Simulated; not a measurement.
Crystal: TlS.

```
Tl S
1.0
     3.59564    0.00000    0.00000
     0.00000    3.59564    0.00000
     0.00000    0.00000    3.59564
Tl S
1 1
Cartesian
  1.7978 1.7978 1.7978
  0.0000 0.0000 0.0000
```

The cell comes from a database or a generator and needn't be the stable form of this composition.

| Item | Value |
| --- | --- |
| Program | unnamed code |
| Task | relaxation of cell and atoms |
| Functional | PBEsol |
| Dispersion | D4 |
| Potentials or basis | built-in PAW |
| Cutoff | 420 eV (not typed: the program's choice for these potentials) |
| k mesh | 7 × 7 × 7 |
| Occupations | fermi-dirac, width 0.05 eV |
| Spin | no spin polarisation |

At the start: volume 23.24 Å³/atom.

**Question.** How do energy, volume and symmetry change on relaxing?

**Answer.** It ends after 5 steps and the volume is 21.05 Å³/atom (-9.5 %); space group Pm-3m (No. 221, to 0.05 Å).

Step by step:
| step | energy change (eV) | largest force (eV/Å) | volume (Å³) |
| --- | --- | --- | --- |
| 1 | 0.0000 | 0.0000 | 46.49 |
| 2 | -0.0739 | 0.0000 | 41.55 |
| 3 | -0.0751 | 0.0000 | 42.21 |
| 4 | -0.0752 | 0.0000 | 42.09 |
| 5 | -0.0744 | 0.0000 | 42.09 |

Final structure:
```xyz
2
Lattice="3.4786 0.0000 0.0000 0.0000 3.4786 0.0000 0.0000 0.0000 3.4786" Properties=species:S:1:pos:R:3 pbc="T T T"
Tl    1.7393    1.7393    1.7393
S     0.0000    0.0000    0.0000
```

Caveat: the plane-wave basis is chosen anew once the cell has moved, so the energies of steps on either side of that aren't comparable; pairwise dispersion overbinds metals, which lowers pressure and volume; the PAW data sets come from PBE, with cores solved anew for the run's functional, which leaves a small shift of forces and pressure.

The PBEsol+D4 cell relaxation behind this (2 atoms in its input) took 2.3 s of wall time on 2 threads of Intel Xeon 6975P-C (Granite Rapids), with a peak memory of 0.35 GiB. The command was `dft run input.yaml --threads 2 --pin off --max-ram 5632MiB --backend cpu --events-out ev --progress --plain --runs-dir out`. The host was shared, so the time is rough. The program was a development build.
